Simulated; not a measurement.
# Calculated gradients around a point defect for KBr with Be replacing K

Defect: Be replacing K, cell charge +1, 54 atoms; a supercell of KBr (rock salt type, Fm-3m) built from a COD entry, with all atoms left at the host's positions.

```cif
data_K26BeBr27
_symmetry_space_group_name_H-M 'Fm-3m'
_symmetry_Int_Tables_number 225
_cell_length_a 19.8000
_cell_length_b 19.8000
_cell_length_c 19.8000
_cell_angle_alpha 90.000
_cell_angle_beta 90.000
_cell_angle_gamma 90.000
loop_
_atom_site_label
_atom_site_type_symbol
_atom_site_symmetry_multiplicity
_atom_site_Wyckoff_symbol
_atom_site_fract_x
_atom_site_fract_y
_atom_site_fract_z
Be Be 4 a 0.0000 0.0000 0.0000
K2 K 48 h 0.1667 0.1667 0.0000
K5 K 32 f 0.3333 0.1667 0.1667
K15 K 24 e 0.5000 0.5000 0.3333
Br28 Br 32 f 0.1667 0.1667 0.1667
Br30 Br 24 e 0.5000 0.5000 0.1667
Br32 Br 48 i 0.5000 0.3333 0.3333
Br41 Br 4 b 0.5000 0.5000 0.5000
```

One atom of each set is listed; the run and its k-mesh use a cell of 54 atoms with edges of 14.00, 14.00, 14.00 Å.

Computed with an electronic-structure code: DFT, PBE, plane waves and PAW, scalar-relativistic, 420 eV cutoff, Γ-centred 2×2×2 k-points, Fermi–Dirac smearing 0.01 eV, cell charge +1.

V_zz is the principal component of the electric field gradient with the largest magnitude, η = (V_xx − V_yy)/V_zz and C_Q = eQV_zz/h.

Moments used: Q(9Be) = 52.88 mb; Q(79Br) = 308.7 mb; Q(39K) = 60.30 mb.

**Question.** What gradients do the nuclei at and around the defect feel?

**Answer.** The run is not spin-polarised.

| site | atoms alike | distance (Å) | V_zz (10²¹ V/m²) | η | C_Q (MHz) |
| --- | --- | --- | --- | --- | --- |
| Be | 1 | 0.00 | 0.00 | – | 0 |
| Br30 | 6 | 3.30 | 22.9 | 0.00 | 171 |
| K2 | 12 | 4.67 | -0.30 | 0.27 | -0.445 |
| Br28 | 8 | 5.72 | 0.44 | 0.00 | 3.29 |
| K15 | 6 | 6.60 | 0.60 | 0.00 | 0.869 |
| Br32 | 12 | 7.38 | 1.28 | 0.21 | 9.59 |
| K5 | 8 | 8.08 | <0.005 | – | ≈0 |
| Br41 | 1 | 9.90 | 0.00 | – | 0 |

In the pure host every site is cubic and has no gradient, so all of these come from the defect and its images.

The impurity has 6 Br at 3.30 Å.

The defect repeats with the cell of 54 atoms, so it feels its images. Br32, K5 and Br41 lie about as near to a second image as to the first, so V_zz and η there (zeros too) aren't those beside a lone defect. A uniform background compensates the cell's charge. With a gap of 0.8 eV on this mesh, small gradients can still move by 0.1 × 10²¹ V/m² or more as the k-mesh gets denser. The neighbours have not yet relaxed around the defect (largest force 1.0 eV/Å), and relaxing can change the values around it severalfold.

Run time: the run behind this (54 atoms in its input) took 52 s of wall time on 4 threads of Arm Neoverse V1, with a peak memory of 6.6 GiB. The command was `dft run input.yaml --threads 4 --pin off --max-ram 8192MiB --backend cpu --events-out ev --progress --plain --runs-dir out`. The machine was shared, so the time is rough. The program was a development build.
